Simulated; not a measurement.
# TaAl3 (I4/mmm): notebook

One crystal, TaAl3, is run at these levels: PBEsol, PBE, r2SCAN; tasks: single point, electron localisation function.

Everything below comes from runs of the program. Logs are shortened: lines on timing, memory, paths and dates and some standing lists are left out, and cuts for length are marked.

## (1) The structure

It takes space group I4/mmm (No. 139, tetragonal). Conventional cell: a = 3.841 Å, b = 3.841 Å, c = 8.540 Å, α = 90.00°, β = 90.00°, γ = 90.00°. Ta (site symmetry 4/mmm) has 12 Al at 2.72 to 2.87 Å as nearest neighbours. Al (site symmetry -4m2) has 8 Al at 2.72 to 2.87 Å and 4 Ta at 2.87 Å as nearest neighbours. Al (site symmetry 4/mmm) is surrounded by 4 Ta at 2.72 Å and 8 Al at 2.87 Å.

## (2) Single point, PBEsol

input.yaml

```yaml
crystal:
  lattice:
    - [-1.9206, 1.9206, 4.2701]
    - [1.9206, -1.9206, 4.2701]
    - [1.9206, 1.9206, -4.2701]
  atoms:
    - { symbol: Ta, position: [0.5, 0.5, 0.0] }
    - { symbol: Al, position: [0.25, 0.75, 0.5] }
    - { symbol: Al, position: [0.75, 0.25, 0.5] }
    - { symbol: Al, position: [0.0, 0.0, 0.0] }
hamiltonian:
  xc: pbesol
  pseudopotentials: { kind: paw }
kpoints:
  mp_grid: { grid: [10, 10, 10] }
scf:
  occupations: { method: gaussian, width: 0.02 }
output:
  forces: true
  stress: true
  eigenvalues: true
```

Potentials or basis: built-in PAW.

Command:

```
$ dft run input.yaml --threads 2 --pin off --max-ram 5632MiB --backend cpu --events-out ev --progress --plain --runs-dir out
```

What it wrote:

```text
Warning: RAYON_NUM_THREADS=2 ignored (pool sized by the plan → 2); use --threads N
Engine: dft, aarch64-unknown-linux-gnu
Pseudopotentials: kind: paw
Pseudopotential: Ta, paw, valence charge 13, recommended cutoff 420 eV (normal), Ta.paw
Pseudopotential: Al, paw, valence charge 3, recommended cutoff 420 eV (normal), Al.paw
Functional definition: PBEsol
  exchange = pbesol_x
  correlation = pbesol_c
Crystal: 4 atoms, lattice volume = 63.005 Å³
Basis set: ecut = 420 eV, 1219 PW (Γ), exchange–correlation on 72×72×72 points (8 copies of the dense FFT grid, shifted against one another)
Bands: 15, of which v1, the nominal top of the filled ones, is band 11 counted from 1 (10 counted from 0)
Symmetry: 16 space group operations
Space group: I4/mmm (ITA 139), of the structure as read, at distance tolerance 4.0e-5 Å
k-points: 102 of 1000
Non-local potential: Ta, projectors of the file, l = 0: 3, l = 1: 2, l = 2: 2, l = 3: 1
Non-local potential: Al, projectors of the file, l = 0: 2, l = 1: 2, l = 2: 1
PAW form: soft (Blöchl's): semilocal exchange-correlation on the pseudo side does not see the compensation charge
PAW frozen core: Ta, regenerated for the run's functional, and the local potential with it (the file was generated under x = pbe(κ = 0.804, μ = 0.2195149727645171), c = pbe(β = 0.06672455060314922))
PAW frozen core: Al, regenerated for the run's functional, and the local potential with it (the file was generated under x = pbe(κ = 0.804, μ = 0.2195149727645171), c = pbe(β = 0.06672455060314922))
PAW one-centre angular grid: Ta, 590 points (default); XC on 64 Gauss nodes
PAW one-centre angular grid: Al, 110 points (default); XC on 64 Gauss nodes
Initial density: superposition of atomic densities (neutral atoms: chi_scale 0, normalization atom), corrected by the library's trained network
Initial wavefunctions: pseudopotential atomic-orbital guess
Functional: x = pbesol(κ = 0.804, μ = 0.12345679012345678), c = pbesol(β = 0.046)
SCF iter   1: F=—  HF=-11381.413838 eV  |F-HF|=—  |Δ(HF+E_count)|=         —  Δρ=3.69e-3  dr2=1.76e-2  ethr=1.77e-3  ⟨swp⟩=6.3  Hψ=9634  notcnv=0
preconditioner: auto → none  [insulator: Δε(μ)=0.036 eV  Ē_g=6.083 eV  σ=0.020 eV  W_gap=0.78  n_scr=10 (ndim 8)  ℏωp=17.5 eV  f_vac=0.000  D(μ)=0.43/eV (n_scr^D=0)  ε∞_Penn≈9.3]
SCF iter   2: F=—  HF=-11381.410459 eV  |F-HF|=—  |Δ(HF+E_count)|=   3.38e-3  Δρ=1.04e-3  dr2=2.81e-4  ethr=8.00e-5  ⟨swp⟩=2.1  Hψ=2821  notcnv=0  defer=5
SCF iter   3: F=—  HF=-11381.410479 eV  |F-HF|=—  |Δ(HF+E_count)|=   2.03e-5  Δρ=5.01e-4  dr2=6.48e-5  ethr=1.28e-6  ⟨swp⟩=2.3  Hψ=2165  notcnv=0  defer=5
SCF iter   4: F=—  HF=-11381.410506 eV  |F-HF|=—  |Δ(HF+E_count)|=   2.64e-5  Δρ=4.60e-5  dr2=1.19e-6  ethr=2.95e-7  ⟨swp⟩=2.4  Hψ=2037  notcnv=0  defer=5
iter 5 did not close the SCF: its close was put off for the readings that it lacked (scf_convergence_deferred on its scf_iter line)
SCF iter   5: F=-11381.410506 eV  HF=-11381.410506 eV  |F-HF|=8.21e-9  |Δ(HF+E_count)|=   1.92e-8  Δρ=9.07e-6  dr2=2.88e-8  ethr=5.40e-9  ⟨swp⟩=2.0  Hψ=2192  notcnv=0  defer=5
SCF iter   6: F=-11381.410506 eV  HF=-11381.410506 eV  |F-HF|=1.19e-9  |Δ(HF+E_count)|=   3.32e-9  Δρ=1.29e-6  dr2=1.44e-9  ethr=1.31e-10  ⟨swp⟩=2.7  Hψ=5273  notcnv=0
SCF 1 converged in 6 iterations: F = -11381.410506 eV  dr2 = 1.44e-9
SCF converged after 6 iterations
Free energy (F): -11381.410506 eV
Harris-Foulkes:  -11381.410506 eV  (|F-HF|=1.19e-9)
Internal energy: -11381.410340 eV  (E = F + TS)
E sigma→0 (E₀):  -11381.410423 eV
Entropy (-TS):   -0.000165 eV (-0.041 meV/atom)
Fermi energy:    11.690705 eV
--- Per-component energies (eV) ---
  E_band       = -138.551137
  E_kinetic    = 439.285098
  E_local      = -964.109899  (includes V_loc(G=0)·N_el)
  E_nonlocal   = 49.281190
  E_hartree    = 379.002068
  E_xc         = -337.033255
  E_vxc        = -293.668331  (∫ρ·V_xc dr)
  E_paw        = -9637.763535  (= ΣΔE_a)
  E_vpaw       = -127.342127  (= ΣTr[D̂ρ^β])
  E_aug_tail   = 0.000139  (compensation charges beyond the density's cutoff)
  E_ewald      = -1310.343211
  E_core_change = 0.271064  (= ΣΔE_core)
  E_smearing   = -0.000165  (= −TS)
  E_closure    = -0.000000  (closes the sum)
  Σ components = -11381.410506   (vs F -11381.410506, Δ=0.00e0)
--- Forces (eV/Å), atoms counted from 1 ---
  atom   1  Ta     0.00000000     0.00000000     0.00000000
  atom   2  Al     0.00000000     0.00000000     0.00000000
  atom   3  Al     0.00000000    -0.00000000     0.00000000
  atom   4  Al    -0.00000000    -0.00000000     0.00000000
  max |Σ_I F_I| component: 1.73e-18 eV/Å
--- Stress (GPa, compression-positive) ---
       -1.402850      -0.000000       0.000000
       -0.000000      -1.402850      -0.000000
        0.000000       0.000000      -1.654807
  P = ⅓ Tr σ = -1.4868 GPa (-14.868 kbar)
--- Band table (eV; the first three rows and the last of 102) ---
  k-point 0: bands = ["-55.8830", "-22.5057", "-22.5057", "-22.3234", "0.7880", "7.6818", "8.7106", "8.8369", "9.4753", "9.4753", "11.8643", "13.0049", "13.0049", "13.4327", "13.6653"]
  k-point 1: bands = ["-55.8828", "-22.5104", "-22.5097", "-22.3227", "1.0153", "7.8894", "8.2954", "8.7689", "8.9048", "9.9114", "10.7784", "13.2756", "13.2809", "13.4933", "14.2517"]
  k-point 2: bands = ["-55.8824", "-22.5221", "-22.5202", "-22.3210", "1.6794", "7.8355", "7.9135", "8.4083", "8.6538", "9.2397", "10.2258", "13.2195", "13.5004", "13.8118", "15.5646"]
  k-point 101: bands = ["-55.8829", "-22.5061", "-22.5061", "-22.3286", "2.8906", "3.0341", "8.2739", "10.3444", "10.3444", "10.4042", "11.6702", "11.6702", "12.0640", "14.5830", "16.9583"]
```

It took 2.4 s on 2 threads of Arm Neoverse V2, shared host; peak memory 0.39 GiB.

Results:

- Free energy: -11381.4105 eV
- Pressure: -1.5 GPa
- Band gap on the k mesh: none (metal or under the smearing width)

Stress tensor (GPa, compression positive):
```
-1.40  0.00  0.00
 0.00 -1.40  0.00
 0.00  0.00 -1.65
```

Levels at points of the mesh, in eV from the Fermi level:
```csv
k point,band 9,band 10,band 11,band 12,band 13,band 14
"(0.00, 0.00, 0.00)",-2.22,-2.22,0.17,1.31,1.31,1.74
"(0.00, 0.00, -0.50)",-3.41,-3.04,-2.13,1.11,2.09,2.44
"(0.00, -0.50, 0.00)",-2.24,-1.32,-0.31,1.61,1.63,2.56
"(-0.50, -0.50, -0.50)",-1.35,-1.29,-0.02,-0.02,0.37,2.89
```

Caveat: the PAW data sets come from PBE, with cores solved anew for the run's functional, which leaves a small shift of forces and pressure. The run has no spin-orbit coupling, so splittings on Ta are missing.

## (3) Single point, PBE

Changes to input.yaml since step 2:

```diff
@@ -11,3 +11,3 @@
 hamiltonian:
-  xc: pbesol
+  xc: pbe
   pseudopotentials: { kind: paw }
@@ -16,3 +16,3 @@
 scf:
-  occupations: { method: gaussian, width: 0.02 }
+  occupations: { method: gaussian, width: 0.1 }
 output:
```

Potentials or basis: built-in PAW.

Command:

```
$ dft run input.yaml --threads 2 --pin off --max-ram 5632MiB --backend cpu --events-out ev --progress --plain --runs-dir out
```

Wall time 2.2 s (2 threads of Arm Neoverse V2, shared host); peak memory 0.39 GiB.

Results (log left out):

```yaml
Free_energy: -11546.0170 eV
Pressure: 1.6 GPa
Band_gap_on_the_k_mesh: none (metal or under the smearing width)
```

Stress tensor (GPa, compression positive):
```
1.77 0.00 0.00
0.00 1.77 0.00
0.00 0.00 1.42
```

Levels at points of the mesh, in eV from the Fermi level:
```csv
k point,band 8,band 9,band 10,band 11,band 12,band 13,band 14,band 15
"(0.00, 0.00, 0.00)",-2.86,-2.24,-2.24,0.15,1.28,1.28,1.71,1.95
"(0.00, 0.00, -0.50)",-4.18,-3.43,-3.09,-2.16,1.12,2.10,2.41,2.72
"(0.00, -0.50, 0.00)",-3.32,-2.27,-1.33,-0.33,1.60,1.62,2.53,3.08
"(-0.50, -0.50, -0.50)",-1.38,-1.38,-1.30,-0.04,-0.04,0.35,2.90,5.24
```

The run has no spin-orbit coupling, so splittings on Ta are missing.

## (4) Electron localisation function, r2SCAN

Changes to input.yaml since step 3:

```diff
@@ -11,3 +11,3 @@
 hamiltonian:
-  xc: pbe
+  xc: r2scan
   pseudopotentials: { kind: paw }
@@ -16,3 +16,3 @@
 scf:
-  occupations: { method: gaussian, width: 0.1 }
+  occupations: { method: gaussian, width: 0.05 }
 output:
@@ -21 +21,5 @@
   eigenvalues: true
+  write_density: true
+  write_potential: true
+  elf: true
+  volumetric_format: npy
```

Command:

```
$ dft run input.yaml --threads 2 --pin off --max-ram 5632MiB --backend cpu --events-out ev --progress --plain --runs-dir out
```

Run time: 7.8 s. Hardware: 2 threads of Arm Neoverse V2, shared host; peak memory 0.69 GiB.

It converged, with:

```yaml
Free_energy: -11567.0264 eV
Pressure: -1.0 GPa
Band_gap_on_the_k_mesh: none (metal or under the smearing width)
```

Stress tensor (GPa, compression positive):
```
-0.80  0.00  0.00
 0.00 -0.80  0.00
 0.00  0.00 -1.42
```

Levels at points of the mesh, in eV from the Fermi level:
```
              k point  band 9  band 10  band 11  band 12  band 13  band 14
   (0.00, 0.00, 0.00)   -2.38    -2.38     0.13     1.30     1.30     1.94
  (0.00, 0.00, -0.50)   -3.59    -3.37    -2.29     1.35     2.47     2.52
  (0.00, -0.50, 0.00)   -2.42    -1.37    -0.34     1.67     1.94     2.70
(-0.50, -0.50, -0.50)   -1.51    -1.34    -0.04    -0.04     0.35     3.12
```

Caveat: the PAW data sets come from PBE, with cores solved anew for the run's functional, which leaves a small shift of forces and pressure.

## (5) Summary

```csv
task,level,cutoff (eV),smearing,gap on the mesh (eV),pressure (GPa)
single point,PBEsol,420,gaussian 0.02 eV,none,-1.5
single point,PBE,420,gaussian 0.1 eV,none,1.6
electron localisation function,r2SCAN,500,gaussian 0.05 eV,none,-1.0
```

Alike in all rows: potentials or basis built-in PAW; no spin polarisation; cell as given; k mesh 10 × 10 × 10.

Every run on the cell as given and a fine mesh finds a metal. The pressure there spans -1.5 GPa (PBEsol) to 1.6 GPa (PBE); a positive pressure means that this level wants a larger cell, a negative one a smaller.

Caveats: the PAW data sets come from PBE, with cores solved anew for the run's functional, which leaves a small shift of forces and pressure (some runs).

Total energies depend on the potentials used, so only differences within one code and one set of settings carry meaning.
